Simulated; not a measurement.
Layered crystal of CdCl₂, relaxed:

```yaml
crystal:
  lattice:
    - [-1.92969, -1.11411, -5.84383]
    - [0.00000, 2.22822, -5.84383]
    - [1.92969, -1.11411, -5.84383]
  atoms:
    - { symbol: Cd, position: [0.00000, 0.00000, 0.00000] }
    - { symbol: Cl, position: [0.74876, 0.74876, 0.74876] }
    - { symbol: Cl, position: [0.25124, 0.25124, 0.25124] }
```

These are results of DFT PBE+D3(BJ), scalar-relativistic, plane waves, PAW, not measurements. Plane waves to 420 eV, a k mesh through Γ of 9×9×9 on the computed 3-atom cell and Gaussian smearing (0.02 eV); no spin polarisation.

Question: What does it cost to take out one layer and relax it free-standing?

Answer: 11.9 meV/Å² (51 meV/atom). The layer's area changes by -0.6 %. The gap on the mesh goes from 3.45 eV to 3.97 eV. The layer is isolated along c and computed on a 9×9×1 mesh.

Gaps are read on the k meshes alone.

An odd mesh misses points on the zone edge, so a gap read on it can be too wide.

Of two of the runs behind this (PBE+D3(BJ) cell relaxation; inputs of 3 atoms), the shorter needed 3.3 s of wall time and the longer 68 s, on 1 to 2 threads of Intel Xeon 6975P-C (Granite Rapids), where recorded. Some hosts were shared with other jobs. The program was a development build.
